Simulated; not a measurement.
**TiNi: fixed spin moment**

Aim: map the energy of TiNi against its total spin moment, held by a constraint, beside free and non-magnetic runs and runs in a field. Methods of the runs shown: LAPW and crystal datasets. Companion runs by PAW are cited.

Method: DFT PBE, with the methods named in each step.

### Step 1. Starting point

The structure is monoclinic, space group P2_1/m (No. 11). The conventional cell has a = 2.884 Å, b = 4.106 Å, c = 4.667 Å, α = 90.00°, β = 97.94°, γ = 90.00°. Around Ti (site symmetry m) lie 7 Ni at 2.51 to 2.62 Å and 4 Ti at 2.88 to 2.99 Å. Ni (site symmetry m) is surrounded by 7 Ti at 2.51 to 2.62 Å and 4 Ni at 2.61 to 2.88 Å.

Structure file:

```
CELL_PARAMETERS angstrom
2.88370 0.00000 0.00000
0.00000 4.10620 0.00000
-0.64457 0.00000 4.62268
ATOMIC_POSITIONS crystal
Ti 0.41130 0.75000 0.71840
Ti 0.58870 0.25000 0.28160
Ni 0.96130 0.25000 0.82520
Ni 0.03870 0.75000 0.17480
```

Atoms are numbered in the order of the input: Ti1, Ti2, Ni3, Ni4.

### Step 2. Free moments, LAPW

input.yaml reads:

```yaml
crystal:
  lattice:
    - [2.8837, 0.0, 0.0]
    - [0.0, 4.1062, 0.0]
    - [-0.6445746915, 0.0, 4.6226773873]
  atoms:
    - { symbol: Ti, position: [0.4113, 0.75, 0.7184] }
    - { symbol: Ti, position: [0.5887, 0.25, 0.2816] }
    - { symbol: Ni, position: [0.9613, 0.25, 0.8252], spin: 1.5 }
    - { symbol: Ni, position: [0.0387, 0.75, 0.1748], spin: 1.5 }
magnetization:
  spin_polarized: true
kpoints:
  mp_grid: { grid: [10, 7, 6] }
scf:
  occupations: { method: fermi_dirac, width: 0.08 }
  lower_state_search: "off"
hamiltonian:
  xc: pbe
  pseudopotentials: { kind: all_electron, lapw: { basis_error: 0.001 } }
output:
  forces: true
  stress: true
  eigenvalues: false
  populations: true
  dos: { projected: true, de: 0.1, e_range: [-8, 5] }
```

Started as:

```
$ dft run input.yaml --threads 2 --pin off --max-ram 6144MiB --backend cpu --events-out ev --progress --plain --runs-dir out
```

Log, shortened:

```text
settings of this run that can trade accuracy for cost: output.eigenvalues: false. Do not mix this run's numbers with those of runs without the same settings; the input reference describes each key
Ti: projections on atomic orbitals take those of the free atom 1s2 2s2 2p6 3s2 3p6 3d2 4s2, of charge +0.00 (hamiltonian.pseudopotentials.projection_atoms)
Ni: projections on atomic orbitals take those of the free atom 1s2 2s2 2p6 3s2 3p6 3d8 4s2, of charge +0.00 (hamiltonian.pseudopotentials.projection_atoms)
LAPW: plane waves up to 8.816 Å⁻¹, error target 1.0e-3 eV per atom; small_component_spin mean_spin; Ti in spheres of 1.246 Å, 18 of its electrons in bands, Dirac shells []; Ni in spheres of 1.269 Å, 18 of its electrons in bands, Dirac shells []
[...]
Pseudopotentials: kind: all_electron
Pseudopotential: Ti, LAPW, valence charge 18, Koelling and Harmon's equation, gaussian nucleus
Pseudopotential: Ni, LAPW, valence charge 18, Koelling and Harmon's equation, gaussian nucleus
Functional definition: PBE
[...]
Crystal: 4 atoms, lattice volume = 54.737 Å³
Basis set: ecut = 296.1094529635791 eV, 623 PW (Γ), exchange–correlation at level 2
Bands: 45, of which v1, the nominal top of the filled ones, is band 36 counted from 1 (35 counted from 0)
Symmetry: 4 space group operations
Space group: P21/m (ITA 11), of the structure as read, at distance tolerance 3.8e-5 Å
Magnetic group: BNS 11.50 (UNI 57), of the structure as read, at distance tolerance 3.8e-5 Å
k-points: 128 of 420
[...]
Starting moments: Σ|m| = 3 μB on 2 of 4 sites
[...]
WARN: the starting moments were not kept: the SCF closed with an absolute magnetisation of 4.0e-6 μB, where they sum to 3 μB in size (2 sites). That is at most 0.1 of that sum. Measured as dr2_m measures the in/out step, that magnetisation stands 5.3e-13 eV from none, at or under the [...]
SCF converged after 23 iterations
Magnetization: -0.0000 μB (36.0000 up, 36.0000 down)
Absolute magnetization: 0.0000 μB (∫|ρ↑−ρ↓|)
Spin contamination: 0.0000 ħ² per cell (⟨S²⟩ above its minimum at these occupations)
Per-site moments (μB) at R_I (Å): [(1.3022426337272464e-7, 1.245597115014669), (1.3022426337272464e-7, 1.245597115014669), (-8.295971358762699e-7, 1.2692423831101325), (-8.295971358762699e-7, 1.2692423831101325)]
Free energy (F): -129234.021956 eV
[...]
E sigma→0 (E₀):  -129233.982246 eV
Entropy (-TS):   -0.079420 eV (-19.855 meV/atom)
Fermi energy:    16.195640 eV
[...]
--- Forces (eV/Å), atoms counted from 1 ---
  atom   1  Ti     0.06669977     0.00000000    -0.12519609
  atom   2  Ti    -0.06669977     0.00000000     0.12519609
  atom   3  Ni    -0.05152834     0.00000000     0.02363708
  atom   4  Ni     0.05152834     0.00000000    -0.02363708
[...]
--- Stress (GPa, compression-positive) ---
        1.197585       0.000000      -0.675528
        0.000000       0.307619       0.000000
       -0.675528       0.000000       0.856603
  P = ⅓ Tr σ = 0.7873 GPa (7.873 kbar)
--- Band table (eV; the first three rows and the last of 256) ---
[...]
--- Löwdin populations: 4 sites ---
  site symbol       q [e]    m [muB]
     0     Ti     21.9094     0.0000
     1     Ti     21.9094     0.0000
     2     Ni     27.7484    -0.0000
     3     Ni     27.7484    -0.0000
  spilling = 0.006844 (of n_electrons = 100.000000)
settings of this run that can trade accuracy for cost: output.eigenvalues: false. Do not mix this run's numbers with those of runs without the same settings; the input reference describes each key
```

It took 76 s on 2 threads of AMD EPYC 9R45 (Zen 5), shared host; peak memory 1.6 GiB.

Read from it: total moment 0.00 μB; site moments Ti1 0.00, Ti2 0.00, Ni3 0.00, Ni4 0.00 μB; pressure 0.79 GPa; no gap.

### Step 3. No spin polarisation, LAPW

input.yaml: that of step 2 with these lines changed.

```diff
@@ -8,6 +8,4 @@
     - { symbol: Ti, position: [0.5887, 0.25, 0.2816] }
-    - { symbol: Ni, position: [0.9613, 0.25, 0.8252], spin: 1.5 }
-    - { symbol: Ni, position: [0.0387, 0.75, 0.1748], spin: 1.5 }
-magnetization:
-  spin_polarized: true
+    - { symbol: Ni, position: [0.9613, 0.25, 0.8252] }
+    - { symbol: Ni, position: [0.0387, 0.75, 0.1748] }
 kpoints:
```

Started as:

```
$ dft run input.yaml --threads 2 --pin off --max-ram 6144MiB --backend cpu --events-out ev --progress --plain --runs-dir out
```

Log, shortened:

```text
settings of this run that can trade accuracy for cost: output.eigenvalues: false. Do not mix this run's numbers with those of runs without the same settings; the input reference describes each key
Ti: projections on atomic orbitals take those of the free atom 1s2 2s2 2p6 3s2 3p6 3d2 4s2, of charge +0.00 (hamiltonian.pseudopotentials.projection_atoms)
Ni: projections on atomic orbitals take those of the free atom 1s2 2s2 2p6 3s2 3p6 3d8 4s2, of charge +0.00 (hamiltonian.pseudopotentials.projection_atoms)
LAPW: plane waves up to 8.816 Å⁻¹, error target 1.0e-3 eV per atom; small_component_spin mean_spin; Ti in spheres of 1.246 Å, 18 of its electrons in bands, Dirac shells []; Ni in spheres of 1.269 Å, 18 of its electrons in bands, Dirac shells []
[...]
[... 2 set-up lines as earlier in the session ...]
[...]
Entropy (-TS):   -0.079417 eV (-19.854 meV/atom)
Fermi energy:    16.195654 eV
[...]
--- Forces (eV/Å), atoms counted from 1 ---
  atom   1  Ti     0.06669033     0.00000000    -0.12522753
  atom   2  Ti    -0.06669033     0.00000000     0.12522753
  atom   3  Ni    -0.05151882     0.00000000     0.02361826
  atom   4  Ni     0.05151882     0.00000000    -0.02361826
[...]
--- Stress (GPa, compression-positive) ---
        1.197666       0.000000      -0.675502
        0.000000       0.307392       0.000000
       -0.675502       0.000000       0.856364
  P = ⅓ Tr σ = 0.7871 GPa (7.871 kbar)
--- Band table (eV; the first three rows and the last of 128) ---
[...]
--- Löwdin populations: 4 sites ---
  site symbol       q [e]
     0     Ti     21.9094
     1     Ti     21.9094
     2     Ni     27.7484
     3     Ni     27.7484
  spilling = 0.006844 (of n_electrons = 100.000000)
settings of this run that can trade accuracy for cost: output.eigenvalues: false. Do not mix this run's numbers with those of runs without the same settings; the input reference describes each key
```

It took 29 s on 2 threads of AMD EPYC 9R45 (Zen 5), shared host; peak memory 1.1 GiB.

Read from it: pressure 0.79 GPa; no gap.

### Step 4. Total moment held at 0 μB, LAPW

input.yaml: that of step 3 with these lines changed.

```diff
@@ -10,2 +10,6 @@
     - { symbol: Ni, position: [0.0387, 0.75, 0.1748] }
+magnetization:
+  spin_polarized: true
+  initial_magnetization: 0.0
+  spin_locking: { lock_magnetization: hard }
 kpoints:
@@ -22,3 +26 @@
   eigenvalues: false
-  populations: true
-  dos: { projected: true, de: 0.1, e_range: [-8, 5] }
```

Started as:

```
$ dft run input.yaml --threads 2 --pin off --max-ram 6144MiB --backend cpu --events-out ev --progress --plain --runs-dir out
```

Log, shortened:

```text
settings of this run that can trade accuracy for cost: output.eigenvalues: false. Do not mix this run's numbers with those of runs without the same settings; the input reference describes each key
LAPW: plane waves up to 8.816 Å⁻¹, error target 1.0e-3 eV per atom; small_component_spin mean_spin; Ti in spheres of 1.246 Å, 18 of its electrons in bands, Dirac shells []; Ni in spheres of 1.269 Å, 18 of its electrons in bands, Dirac shells []
[...]
[... 4 set-up lines as earlier in the session ...]
[...]
Crystal: 4 atoms, lattice volume = 54.737 Å³
Basis set: ecut = 296.1094529635791 eV, 623 PW (Γ), exchange–correlation at level 2
[...]
Per-site moments (μB) at R_I (Å): [(0.0, 1.245597115014669), (0.0, 1.245597115014669), (0.0, 1.2692423831101325), (0.0, 1.2692423831101325)]
Free energy (F): -129234.021948 eV
[...]
E sigma→0 (E₀):  -129233.982240 eV
Entropy (-TS):   -0.079417 eV (-19.854 meV/atom)
Fermi energy:    16.195621 (↑ 16.195621, ↓ 16.195621) eV
[...]
--- Forces (eV/Å), atoms counted from 1 ---
  atom   1  Ti     0.06668359     0.00000000    -0.12505709
  atom   2  Ti    -0.06668359     0.00000000     0.12505709
  atom   3  Ni    -0.05151949     0.00000000     0.02370277
  atom   4  Ni     0.05151949     0.00000000    -0.02370277
[...]
--- Stress (GPa, compression-positive) ---
        1.198603       0.000000      -0.675429
        0.000000       0.307717       0.000000
       -0.675429       0.000000       0.856510
  P = ⅓ Tr σ = 0.7876 GPa (7.876 kbar)
settings of this run that can trade accuracy for cost: output.eigenvalues: false. Do not mix this run's numbers with those of runs without the same settings; the input reference describes each key
```

Run time: 29 s. Hardware: 2 threads of AMD EPYC 9R45 (Zen 5), shared host; peak memory 1.5 GiB.

In short: total moment 0.00 μB; site moments Ti1 0.00, Ti2 0.00, Ni3 0.00, Ni4 0.00 μB; pressure 0.79 GPa.

### Step 5. Total moment held at 0.3 μB, LAPW

input.yaml: that of step 4 with these lines changed.

```diff
@@ -8,7 +8,7 @@
     - { symbol: Ti, position: [0.5887, 0.25, 0.2816] }
-    - { symbol: Ni, position: [0.9613, 0.25, 0.8252] }
-    - { symbol: Ni, position: [0.0387, 0.75, 0.1748] }
+    - { symbol: Ni, position: [0.9613, 0.25, 0.8252], spin: 0.15 }
+    - { symbol: Ni, position: [0.0387, 0.75, 0.1748], spin: 0.15 }
 magnetization:
   spin_polarized: true
-  initial_magnetization: 0.0
+  initial_magnetization: 0.3
   spin_locking: { lock_magnetization: hard }
```

Started as:

```
$ dft run input.yaml --threads 2 --pin off --max-ram 6144MiB --backend cpu --events-out ev --progress --plain --runs-dir out
```

Log, shortened:

```text
settings of this run that can trade accuracy for cost: output.eigenvalues: false. Do not mix this run's numbers with those of runs without the same settings; the input reference describes each key
LAPW: plane waves up to 8.816 Å⁻¹, error target 1.0e-3 eV per atom; small_component_spin mean_spin; Ti in spheres of 1.246 Å, 18 of its electrons in bands, Dirac shells []; Ni in spheres of 1.269 Å, 18 of its electrons in bands, Dirac shells []
[...]
[... 4 set-up lines as earlier in the session ...]
[...]
Crystal: 4 atoms, lattice volume = 54.737 Å³
Basis set: ecut = 296.1094529635791 eV, 623 PW (Γ), exchange–correlation at level 2
[...]
Free energy (F): -129234.015132 eV
[...]
E sigma→0 (E₀):  -129233.974666 eV
Entropy (-TS):   -0.080931 eV (-20.233 meV/atom)
Fermi energy:    16.193111 (↑ 16.238395, ↓ 16.147826) eV
[...]
--- Forces (eV/Å), atoms counted from 1 ---
  atom   1  Ti     0.06941450     0.00000000    -0.13263258
  atom   2  Ti    -0.06941450     0.00000000     0.13263258
  atom   3  Ni    -0.04589108     0.00000000     0.01355150
  atom   4  Ni     0.04589108     0.00000000    -0.01355150
[...]
--- Stress (GPa, compression-positive) ---
        1.066817       0.000000      -0.667335
        0.000000       0.498269       0.000000
       -0.667335       0.000000       0.865072
  P = ⅓ Tr σ = 0.8101 GPa (8.101 kbar)
settings of this run that can trade accuracy for cost: output.eigenvalues: false. Do not mix this run's numbers with those of runs without the same settings; the input reference describes each key
```

It took 52 s on 2 threads of AMD EPYC 9R45 (Zen 5), shared host; peak memory 1.5 GiB.

Result: total moment 0.30 μB; site moments Ti1 0.08, Ti2 0.08, Ni3 0.05, Ni4 0.05 μB; pressure 0.81 GPa.

### Step 6. Total moment held at 1.6 μB, LAPW

input.yaml: that of step 5 with these lines changed.

```diff
@@ -8,7 +8,7 @@
     - { symbol: Ti, position: [0.5887, 0.25, 0.2816] }
-    - { symbol: Ni, position: [0.9613, 0.25, 0.8252], spin: 0.15 }
-    - { symbol: Ni, position: [0.0387, 0.75, 0.1748], spin: 0.15 }
+    - { symbol: Ni, position: [0.9613, 0.25, 0.8252], spin: 0.8 }
+    - { symbol: Ni, position: [0.0387, 0.75, 0.1748], spin: 0.8 }
 magnetization:
   spin_polarized: true
-  initial_magnetization: 0.3
+  initial_magnetization: 1.6
   spin_locking: { lock_magnetization: hard }
```

Started as:

```
$ dft run input.yaml --threads 2 --pin off --max-ram 6144MiB --backend cpu --events-out ev --progress --plain --runs-dir out
```

Log:

```text
settings of this run that can trade accuracy for cost: output.eigenvalues: false. Do not mix this run's numbers with those of runs without the same settings; the input reference describes each key
LAPW: plane waves up to 8.816 Å⁻¹, error target 1.0e-3 eV per atom; small_component_spin mean_spin; Ti in spheres of 1.246 Å, 18 of its electrons in bands, Dirac shells []; Ni in spheres of 1.269 Å, 18 of its electrons in bands, Dirac shells []
Engine: dft
[... 4 set-up lines as earlier in the session ...]
  parameter kappa = 0.804
  parameter beta = 0.06672455060314922
  exchange = pbe_x(kappa = kappa, mu = beta*pi^2/3)
  correlation = pbe_c(beta = beta)
Crystal: 4 atoms, lattice volume = 54.737 Å³
Basis set: ecut = 296.1094529635791 eV, 623 PW (Γ), exchange–correlation at level 2
Bands: 45, of which v1, the nominal top of the filled ones, is band 36 counted from 1 (35 counted from 0)
[... 2 set-up lines as earlier in the session ...]
Magnetic group: BNS 11.50 (UNI 57), of the structure as read, at distance tolerance 3.8e-5 Å
k-points: 128 of 420
Non-local potential: Ti, projectors of the file, none
Non-local potential: Ni, projectors of the file, none
Initial density: superposition of atomic densities (chi_scale 0.1, normalization cell)
Starting moments: Σ|m| = 1.6 μB on 2 of 4 sites
Initial wavefunctions: plane waves of lowest kinetic energy (no species holds an atomic orbital)
Functional: x = pbe(κ = 0.804, μ = 0.2195149727645171), c = pbe(β = 0.06672455060314922)
iter 1 solved again at ethr=1.01e-2 eV; its pass at ethr=1.00e-1 eV (dr2=7.27e0 eV) is discarded
SCF iter   1: F=—  HF=-129235.810230 eV  |F-HF|=—  |Δ(HF+E_count)|=         —  Δρ=5.56e-2 (↑2.49e-2 ↓5.56e-2)  dr2=7.26e0  dr2_m=1.42e-1  M=1.600 μB ∫|m|=1.600 μB  β_m=0.30  ethr=1.01e-2  ⟨swp⟩=2.0  Hψ=73728  notcnv=0
preconditioner: auto → Kerker (q_TF=auto, 2.856 Å⁻¹)  [metal: Δε(μ)=0.009 eV  Ē_g=5.497 eV  σ=0.080 eV  W_gap=0.03  n_scr=20 (ndim 8)  ℏωp=26.6 eV  f_vac=0.000  D(μ)=3.80/eV (n_scr^D=40)]
spin=Collinear: Kerker preconditioning applied to the charge; magnetization (m = ρ↑ − ρ↓) channel mixes plain (no charge-response kernel on spin).
SCF iter   2: F=—  HF=-129237.099064 eV  |F-HF|=—  |Δ(HF+E_count)|=    1.29e0  Δρ=5.11e-2 (↑5.06e-2 ↓5.11e-2)  dr2=9.68e0  dr2_m=2.33e-3  M=1.600 μB ∫|m|=1.609 μB  β_m=0.17  ethr=1.01e-2  ⟨swp⟩=2.1  Hψ=34580  notcnv=0  recentre
SCF iter   3: F=—  HF=-129234.716404 eV  |F-HF|=—  |Δ(HF+E_count)|=    2.38e0  Δρ=4.33e-2 (↑1.72e-2 ↓4.33e-2)  dr2=4.22e0  dr2_m=9.80e-2  M=1.600 μB ∫|m|=1.600 μB  β_m=0.07  ethr=1.01e-2  ⟨swp⟩=2.0  Hψ=34560  notcnv=0
SCF iter   4: F=—  HF=-129233.960629 eV  |F-HF|=—  |Δ(HF+E_count)|=   7.56e-1  Δρ=2.11e-2 (↑7.64e-3 ↓2.11e-2)  dr2=7.92e-1  dr2_m=4.26e-2  M=1.600 μB ∫|m|=1.600 μB  β_m=0.11  ethr=5.86e-3  ⟨swp⟩=2.0  Hψ=34081  notcnv=0
SCF iter   5: F=—  HF=-129234.057260 eV  |F-HF|=—  |Δ(HF+E_count)|=   9.66e-2  Δρ=1.51e-2 (↑1.51e-2 ↓9.82e-3)  dr2=4.77e-1  dr2_m=5.69e-3  M=1.600 μB ∫|m|=1.600 μB  β_m=0.14  ethr=1.10e-3  ⟨swp⟩=2.0  Hψ=36100  notcnv=0  recentre
SCF iter   6: F=—  HF=-129233.891079 eV  |F-HF|=—  |Δ(HF+E_count)|=   1.66e-1  Δρ=1.59e-2 (↑5.49e-3 ↓1.59e-2)  dr2=4.84e-1  dr2_m=2.21e-2  M=1.600 μB ∫|m|=1.600 μB  β_m=0.20  ethr=6.63e-4  ⟨swp⟩=2.0  Hψ=34567  notcnv=0
iter 7 solved again at ethr=6.01e-5 eV; its pass at ethr=6.63e-4 eV (dr2=4.33e-2 eV) is discarded
SCF iter   7: F=—  HF=-129233.850584 eV  |F-HF|=—  |Δ(HF+E_count)|=         —  Δρ=4.98e-3 (↑4.98e-3 ↓2.75e-3)  dr2=4.33e-2  dr2_m=7.63e-4  M=1.600 μB ∫|m|=1.601 μB  β_m=0.49  ethr=6.01e-5  ⟨swp⟩=2.0  Hψ=57958  notcnv=0
the basis was enlarged: its passes take 1.5 MiB over the memory plan, 2 of 2 planned eigensolver slots
SCF iter   8: F=—  HF=-129233.872485 eV  |F-HF|=—  |Δ(HF+E_count)|=   2.19e-2  Δρ=6.13e-3 (↑6.13e-3 ↓6.01e-3)  dr2=1.45e-1  dr2_m=2.39e-5  M=1.600 μB ∫|m|=1.601 μB  β_m=0.75  ethr=6.01e-5  ⟨swp⟩=2.0  Hψ=34173  notcnv=0
SCF iter   9: F=—  HF=-129233.850729 eV  |F-HF|=—  |Δ(HF+E_count)|=   2.18e-2  Δρ=4.29e-3 (↑3.53e-3 ↓4.29e-3)  dr2=6.63e-2  dr2_m=1.08e-4  M=1.600 μB ∫|m|=1.601 μB  β_m=0.63  ethr=6.01e-5  ⟨swp⟩=2.0  Hψ=32641  notcnv=0
SCF iter  10: F=—  HF=-129233.841101 eV  |F-HF|=—  |Δ(HF+E_count)|=   9.63e-3  Δρ=1.82e-3 (↑1.69e-3 ↓1.82e-3)  dr2=1.36e-2  dr2_m=9.71e-6  M=1.600 μB ∫|m|=1.600 μB  β_m=0.70  ethr=6.01e-5  ⟨swp⟩=2.0  Hψ=32632  notcnv=0
SCF iter  11: F=—  HF=-129233.838850 eV  |F-HF|=—  |Δ(HF+E_count)|=   2.25e-3  Δρ=9.13e-4 (↑7.28e-4 ↓9.13e-4)  dr2=3.03e-3  dr2_m=6.25e-6  M=1.600 μB ∫|m|=1.600 μB  β_m=0.62  ethr=1.88e-5  ⟨swp⟩=2.0  Hψ=34164  notcnv=0
SCF iter  12: F=—  HF=-129233.838248 eV  |F-HF|=—  |Δ(HF+E_count)|=   6.01e-4  Δρ=1.15e-4 (↑5.99e-5 ↓1.15e-4)  dr2=3.08e-5  dr2_m=6.56e-7  M=1.600 μB ∫|m|=1.600 μB  β_m=0.70  ethr=4.21e-6  ⟨swp⟩=2.0  Hψ=34164  notcnv=0
SCF iter  13: F=—  HF=-129233.838248 eV  |F-HF|=—  |Δ(HF+E_count)|=   4.94e-7  Δρ=2.28e-5 (↑2.28e-5 ↓1.89e-5)  dr2=1.17e-6  dr2_m=3.05e-8  M=1.600 μB ∫|m|=1.600 μB  β_m=0.85  ethr=4.28e-8  ⟨swp⟩=2.0  Hψ=34163  notcnv=0
SCF iter  14: F=—  HF=-129233.838248 eV  |F-HF|=—  |Δ(HF+E_count)|=   5.65e-7  Δρ=2.50e-5 (↑1.56e-5 ↓2.50e-5)  dr2=1.91e-6  dr2_m=1.61e-8  M=1.600 μB ∫|m|=1.600 μB  β_m=0.85  ethr=1.62e-9  ⟨swp⟩=2.4  Hψ=34291  notcnv=0
SCF iter  15: F=-129233.838248 eV  HF=-129233.838248 eV  |F-HF|=6.89e-8  |Δ(HF+E_count)|=   5.48e-7  Δρ=2.86e-6 (↑2.86e-6 ↓2.83e-6)  dr2=2.84e-8  dr2_m=2.37e-11  M=1.600 μB ∫|m|=1.600 μB  ethr=1.62e-9  ⟨swp⟩=2.0  Hψ=34162  notcnv=0
SCF 1 converged in 15 iterations: F = -129233.838248 eV  dr2 = 2.84e-8
SCF converged after 15 iterations
Stability checked in part: among states of this total moment the steps that led to this state did not find it unstable. No probe was made; neither looks for a lower state of another moment (fixed_total_moment; see scf.lower_state_search)
Magnetization: 1.6000 μB (36.8000 up, 35.2000 down)
Absolute magnetization: 1.6000 μB (∫|ρ↑−ρ↓|)
Spin contamination: 0.0042 ħ² per cell (⟨S²⟩ above its minimum at these occupations)
Per-site moments (μB) at R_I (Å): [(0.411849433087049, 1.245597115014669), (0.411849433087049, 1.245597115014669), (0.25472480439542267, 1.2692423831101325), (0.25472480439542267, 1.2692423831101325)]
Free energy (F): -129233.838248 eV
Harris-Foulkes:  -129233.838248 eV  (|F-HF|=6.89e-8)
Internal energy: -129233.742416 eV  (E = F + TS)
E sigma→0 (E₀):  -129233.790332 eV
Entropy (-TS):   -0.095832 eV (-23.958 meV/atom)
Fermi energy:    16.151995 (↑ 16.374129, ↓ 15.929860) eV
--- Per-component energies (eV) ---
  E_band       = -5971.858644
  E_kinetic    = 131009.429838
  E_xc         = -5758.108150
  E_electrostatic = -254485.064104  (all electrons and nuclei)
  E_smearing   = -0.095832  (= −TS)
  E_closure    = 0.000000  (closes the sum)
  E_atoms      = -129204.753908  (free atoms, spherical and without spin; not in F)
  Σ components = -129233.838248   (vs F -129233.838248, Δ=0.00e0)
  Basis errors (estimates in eV, not in F): energy 2.4e-4 per atom: plane waves 2.0e-4 (1.1e-4 summed), levels above the bands 3.2e-18, relativity 1.1e-8, radial functions 4.2e-5, core shells 1.4e-7; eigenvalues (radial functions only) 6.6e-7; not estimated: angular momenta, meshes, grids; target (lapw.basis_error) 1.0e-3; muffin-tin radii Ti 1.246 Å, Ni 1.269 Å
--- Forces (eV/Å), atoms counted from 1 ---
  atom   1  Ti     0.07701240     0.00000000    -0.25252031
  atom   2  Ti    -0.07701240     0.00000000     0.25252031
  atom   3  Ni     0.02793689     0.00000000    -0.06779985
  atom   4  Ni    -0.02793689     0.00000000     0.06779985
  max |Σ_I F_I| component: 0.00e0 eV/Å
--- Stress (GPa, compression-positive) ---
        0.281510       0.000000      -0.167092
        0.000000       3.512245       0.000000
       -0.167092       0.000000       0.940135
  P = ⅓ Tr σ = 1.5780 GPa (15.780 kbar)
settings of this run that can trade accuracy for cost: output.eigenvalues: false. Do not mix this run's numbers with those of runs without the same settings; the input reference describes each key
```

Wall time 47 s (2 threads of AMD EPYC 9R45 (Zen 5), shared host); peak memory 1.6 GiB.

Result: total moment 1.60 μB; site moments Ti1 0.41, Ti2 0.41, Ni3 0.25, Ni4 0.25 μB; pressure 1.58 GPa.

[end of part 1 of 2]
